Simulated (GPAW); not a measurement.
Crystal: Sn.

```
CELL_PARAMETERS angstrom
-2.94014 2.94014 1.59930
2.94014 -2.94014 1.59930
2.94014 2.94014 -1.59930
ATOMIC_POSITIONS crystal
Sn 0.00000 0.00000 0.00000
Sn 0.75000 0.25000 0.50000
```

| Quantity | Value |
| --- | --- |
| Program | GPAW 26.7.0 |
| Task | relaxation of cell and atoms |
| Functional | PBEsol |
| Dispersion | D3(BJ)+ATM |
| Potentials or basis | PAW data sets generated in the run's folder for this functional |
| Cutoff | 600 eV |
| Basis | pw |
| k mesh | 7 × 7 × 7 |
| Occupations | fermi-dirac, width 0.05 eV |
| Spin | no spin polarisation |

At the start: pressure -4.0 GPa; volume 27.65 Å³/atom.

Where does the relaxation end?

Over 7 steps the energy falls by 27.0 meV/atom and the volume is 25.63 Å³/atom (-7.3 %); space group I4_1/amd (No. 141, to 0.05 Å).

Step by step:
```tsv
step	energy change (eV)	largest force (eV/Å)	pressure (GPa)	volume (Å³)
1	0.0000	0.0000	-3.96	55.30
2	-0.0182	0.0000	-3.30	54.50
3	-0.0533	0.0000	0.47	50.92
4	-0.0538	0.0000	-0.03	51.32
5	-0.0538	0.0000	0.00	51.29
6	-0.0540	0.0000	0.07	51.24
7	-0.0541	0.0000	0.05	51.26
```

Final structure:
```
Sn
1.0
    -2.85802    2.85802    1.56883
     2.85802   -2.85802    1.56883
     2.85802    2.85802   -1.56883
Sn
2
Direct
  0.00000 0.00000 0.00000
  0.75000 0.25000 0.50000
```

Caveat: the real-space grid changes only in steps as the cell moves; pairwise dispersion overbinds metals, which lowers pressure and volume.

The GPAW run behind this (2 atoms in its input) took 3.1 min of wall time on one thread of Arm Neoverse V1. The host was shared with other jobs.
